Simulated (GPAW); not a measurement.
Crystal: InCo3N.

```
In Co N
1.0
     3.82710    0.00000    0.00000
     0.00000    3.82710    0.00000
     0.00000    0.00000    3.82710
In Co N
1 3 1
Direct
  0.00000 0.00000 0.00000
  0.00000 0.50000 0.50000
  0.50000 0.00000 0.50000
  0.50000 0.50000 0.00000
  0.50000 0.50000 0.50000
```

The cell comes from a database or a generator and needn't be the stable form of this composition.

Base run:

| Property | Result |
| --- | --- |
| Program | GPAW 26.7.0 |
| Functional | LDA |
| Potentials or basis | the program's PAW data sets (release 1.2.1) made for this functional |
| Cutoff | 800 eV |
| Basis | pw |
| k mesh | 5 × 5 × 5 |
| Occupations | fermi-dirac, width 0.05 eV |
| Spin | collinear spin, ferromagnetic start |
| Starting moments | [0.0, 2.0, 2.0, 2.0, 0.0] μB |

Its results: pressure -12.9 GPa; net moment 2.30 μB per cell; site moments In -0.03; Co +0.77; N +0.04 μB.

After a change of settings the same cell gave: pressure 9.6 GPa; net moment 2.90 μB per cell; site moments In -0.03; Co +0.97; N +0.06 μB. Which change was it?
A. functional from LDA to BLYP; potentials or basis from the program's PAW data sets (release 1.2.1) made for this functional to PAW data sets generated in the run's folder for this functional
B. functional from LDA to r2SCAN; potentials or basis from the program's PAW data sets (release 1.2.1) made for this functional to GPAW PAW data sets (gpaw-data 1.2.1)
C. functional from LDA to revPBE
D. functional from LDA to RPBE

D.

RPBE binds less tightly than LDA, so the same cell stands under more pressure.

Runs at the PBE level aren't shown here.

Run times: 6 timed runs behind this (inputs of 5 atoms) took 47 s to 8.6 min of wall time each (median 3.8 min), on one thread of Arm Neoverse V2. For example: revPBE band structure, 3.7 min; RPBE band structure, 3.7 min; LDA band structure, 4 min; BLYP band structure, 4.4 min; r2SCAN band structure, 8.6 min. This isn't a like-for-like benchmark. The hosts were shared, so the times are rough.
